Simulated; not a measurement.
YN:

```
Y N
1.0
     0.00000    2.43850    2.43850
     2.43850    0.00000    2.43850
     2.43850    2.43850    0.00000
Y N
1 1
Direct
  0.00000 0.00000 0.00000
  0.50000 0.50000 0.50000
```

Base run:

```yaml
Program: an electronic-structure code
Functional: PBE
Potentials_or_basis: all-electron LAPW, scalar-relativistic
Cutoff: 227 eV
Density_cutoff: 908 eV
Basis_error_allowed: 0.002 eV/atom
k_mesh: 6 × 6 × 6
Occupations: fermi-dirac, width 0.04 eV
Spin: no spin polarisation
```

Its results: band gap on the k mesh 0.17 eV, indirect (least direct gap 0.55 eV); pressure 3.1 GPa.

Question: The run is repeated on the same cell with these changes: k mesh from 6 × 6 × 6 to 5 × 5 × 5. What comes out?

Answer: Band gap on the k mesh 0.34 eV, indirect (least direct gap 0.78 eV); pressure 3.3 GPa.

Caveats: some runs use coarse meshes; an odd mesh through Γ misses points on the zone boundary, where band edges often lie (some runs).

Not every run made on this cell is shown here.

Run times: of two timed runs behind this (PBE single point; inputs of 2 atoms), the shorter took 1.9 s of wall time and the longer 3.8 s, on one thread of Arm Neoverse V2 or Intel Xeon Platinum 8259CL (Skylake/Cascade Lake). The hosts were shared, and the program was a development build.
